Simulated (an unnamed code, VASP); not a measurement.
**One calculation of MgZnO2, two programs**

Contents of INCAR:

```
SYSTEM = MgZnO2
ALGO = Normal ; EDIFF = 1E-7
ENCUT = 520 ; GGA = PE
ISIF = 2 ; ISMEAR = -1
LASPH = .TRUE. ; LCHARG = .FALSE.
LREAL = .FALSE. ; LWAVE = .FALSE.
NBANDS = 21 ; NELM = 100
PREC = Accurate ; SIGMA = 0.05
```

KPOINTS

```
k-points
0
G
  10 10 10
  0 0 0
```

POSCAR

```
MgZnO2
1.0
    1.5218139929      0.8786197184      4.9464700837
   -1.5218139929      0.8786197184      4.9464700837
    0.0000000000     -1.7572394369      4.9464700837
Zn Mg O
1 1 2
Direct
    0.5000000000      0.5000000000      0.5000000000
    0.0000000000      0.0000000000      0.0000000000
    0.7470870000      0.7470870000      0.7470870000
    0.2529130000      0.2529130000      0.2529130000
```

File input.yaml:

```yaml
crystal:
  lattice:
    - [1.5218139929, 0.8786197184, 4.9464700837]
    - [-1.5218139929, 0.8786197184, 4.9464700837]
    - [0.0, -1.7572394369, 4.9464700837]
  atoms:
    - { symbol: Zn, position: [0.5, 0.5, 0.5] }
    - { symbol: Mg, position: [0.0, 0.0, 0.0] }
    - { symbol: O, position: [0.747087, 0.747087, 0.747087] }
    - { symbol: O, position: [0.252913, 0.252913, 0.252913] }
hamiltonian:
  xc: pbe
  pseudopotentials: { kind: paw }
kpoints:
  mp_grid: { grid: [10, 10, 10] }
scf:
  occupations: { method: fermi_dirac, width: 0.05 }
output:
  forces: true
  stress: true
  eigenvalues: true
```

The cell comes from a database or a generator and needn't be the stable form of this composition.

Alike in both runs: task single point; functional PBE; k mesh 10 × 10 × 10; occupations fermi-dirac, width 0.05 eV; no spin polarisation.

|  | VASP | unnamed code |
| --- | --- | --- |
| version | VASP 6.6.1 | unnamed code |
| potentials or method | VASP PAW PBE potentials, release 64 (Zn, Mg, O) | unnamed-code PAW |
| plane-wave cutoff (eV) | 520 | 420 |
| valence electrons in the cell | 26 | 34 |

```csv
,VASP,unnamed code,unnamed code less VASP
gap on the k mesh at the Fermi level (eV),2.37,2.40,+0.024
least direct gap on the mesh (eV),2.69,2.72,+0.023
pressure (GPa),-0.5,-0.6,-0.08
largest component of the traceless stress (GPa),0.17,0.18,+0.016
rms of the force components (eV/Å),0.005,0.033,+0.0277
```

Atom by atom the forces differ by 0.028 eV/Å (rms over components). The two sets of potentials don't hold the same shells in valence.

Caveats: the pressure holds a Pulay correction of +0.7 GPa for the finite cutoff (unnamed code). A k mesh can miss the band edges. As with any semilocal functional, this PBE gap is likely too small.

Time and hardware:

|  | VASP | unnamed code |
| --- | --- | --- |
| wall time | not given | 2.1 s |
| run on | 1 core | 2 threads |
| processor | AMD EPYC 7R43 (Zen 3) | Arm Neoverse V2 |
| launch command | `mpirun -np 1 vasp_std > vasp.out` | `dft run input.yaml --threads 2 --pin off --max-ram 5120MiB --backend cpu --events-out ev --progress --plain --runs-dir out` |

Each time is that of a single run on a shared host, so it is rough. A run may also have computed things that aren't shown. The unnamed code was a development build.
